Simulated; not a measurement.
Si:

```
Si
1.0
     2.43270    0.00000    0.00000
    -1.21635    2.10678    0.00000
     0.00000    0.00000    2.28956
Si
1
Direct
  0.00000 0.00000 0.00000
```

This isn't the form of Si at room conditions, which is diamond.

The cell isn't the ideal one: volume scaled by 0.8.

```yaml
Program: an electronic-structure code
Task: relaxation of cell and atoms
Functional: LDA
Potentials_or_basis: all-electron LAPW, scalar-relativistic
Basis_error_allowed: 0.001 eV/atom
k_mesh: 12 × 12 × 11
Occupations: gaussian, width 0.05 eV
Spin: collinear spin, ferromagnetic start
Starting_moments: "[0.5] μB"
```

At the start: volume 11.73 Å³/atom.

Q: Where does the relaxation end?

A: Over 7 steps the energy falls by 294.6 meV/atom and the volume is 14.52 Å³/atom (+23.7 %); space group P6/mmm (No. 191, to 0.05 Å); moment 0.00 μB per cell.

Step by step:
```
step  energy change (eV)  largest force (eV/Å)  volume (Å³)
   1              0.0000                0.0000        11.73
   2             -0.2377                0.0000        13.15
   3             -0.2901                0.0000        14.11
   4             -0.2945                0.0000        14.54
   5             -0.2946                0.0000        14.53
   6             -0.2946                0.0000        14.52
   7             -0.2946                0.0000        14.52
```

Final structure:
```xyz
1
Lattice="2.6016 0.0000 0.0000 -1.3008 2.2531 0.0000 0.0000 0.0000 2.4771" Properties=species:S:1:pos:R:3 pbc="T T T"
Si    0.0000    0.0000    0.0000
```

Caveat: the volume moved by over 15 %; the starting moments weren't kept.

The LDA cell relaxation behind this took 62 s of wall time on one thread of Intel Xeon at 2.7 GHz, with a peak memory of 0.31 GiB. Launch command: `dft run input.yaml --threads 1 --pin off --max-ram 3072MiB --backend cpu --events-out ev --progress --plain --runs-dir out`. The host was shared, so the time is rough. The program was a development build.
